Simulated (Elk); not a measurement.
Nb: single point with PBE

Nb:

```xyz
1
Lattice="0.0000 2.1150 2.1150 2.1150 0.0000 2.1150 2.1150 2.1150 0.0000" Properties=species:S:1:pos:R:3 pbc="T T T"
Nb    0.0000    0.0000    0.0000
```

This isn't the form of Nb at room conditions, which is bcc.

```json
{
  "Program": "Elk 11.2.3 (patched build)",
  "Task": "single point",
  "Functional": "PBE",
  "Potentials or basis": "APW+lo with extra local orbitals",
  "rgkmax": "8",
  "k mesh": "11 × 11 × 11",
  "Occupations": "fermi-dirac, width 0.05 eV",
  "Spin": "no spin polarisation"
}
```

```yaml
Band_gap_on_the_k_mesh: none (metal or under the smearing width)
Density_of_states_at_the_Fermi_level: 1.39 states/eV per cell
```

Levels at points of the mesh, in eV from the Fermi level:
| k point | band 3 | band 4 | band 5 | band 6 | band 7 | band 8 | band 9 | band 10 |
| --- | --- | --- | --- | --- | --- | --- | --- | --- |
| (0.00, 0.00, 0.00) | -30.21 | -30.21 | -6.20 | 0.09 | 0.09 | 0.09 | 2.66 | 2.66 |

It took 7.2 s on 4 threads of Intel(R) Xeon(R) 6975P-C (Granite Rapids), on a shared host, peak memory 0.12 GiB.
